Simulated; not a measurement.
The system is GeSe.

```
Se Ge
1.0
     0.00000    2.80845    2.80845
     2.80845    0.00000    2.80845
     2.80845    2.80845    0.00000
Se Ge
1 1
Direct
  0.50000 0.50000 0.50000
  0.00000 0.00000 0.00000
```

Measurements of this composition are mostly on another form, of space group No. 62.

| Quantity | Value |
| --- | --- |
| Program | unnamed code |
| Task | single point |
| Functional | PBE |
| Potentials or basis | all-electron LAPW, scalar-relativistic |
| Cutoff | 212 eV (chosen from the basis error) |
| Basis error allowed | 0.001 eV/atom |
| k mesh | 8 × 8 × 8 |
| Occupations | fermi-dirac, width 0.05 eV |
| Spin | no spin polarisation |

On this cell: pressure 1.5 GPa; largest force zero by symmetry; band gap on the k mesh 0.14 eV, direct.

The same run follows on a disturbed copy (atoms moved at random, drawn with an rms of 0.05 Å):

```
Se Ge
1.0
     0.00000    2.80845    2.80845
     2.80845    0.00000    2.80845
     2.80845    2.80845    0.00000
Se Ge
1 1
Direct
  0.50977 0.48119 0.50416
  0.97946 0.01149 0.99643
```

Q: What changes?

A: The energy moves by -4.0 meV/atom; pressure 1.8 GPa; largest force 0.090 eV/Å; band gap on the k mesh 0.17 eV, direct.

Forces in eV/Å, atoms in the order of the input:
```
Se  -0.044  0.079  0.000
Ge   0.044 -0.079  0.000
```

Stress tensor (GPa, compression positive):
```
 1.75 -0.24  0.00
-0.24  1.95  0.00
 0.00  0.00  1.66
```

The energy falls, though the first cell shows no forces: that form is unstable against this distortion, unless noise or another electronic state is at work.

A k mesh can miss the band edges.

Timing: of two timed runs behind this (PBE single point; inputs of 2 atoms), the shorter needed 6.4 s of wall time and the longer 39 s, on one thread of Intel Xeon Platinum 8488C (Sapphire Rapids). Launch command: `dft run input.yaml --threads 1 --pin off --max-ram 2560MiB --backend cpu --events-out ev --progress --plain --runs-dir out`. The hosts were shared, so the times are rough. The program was a development build.
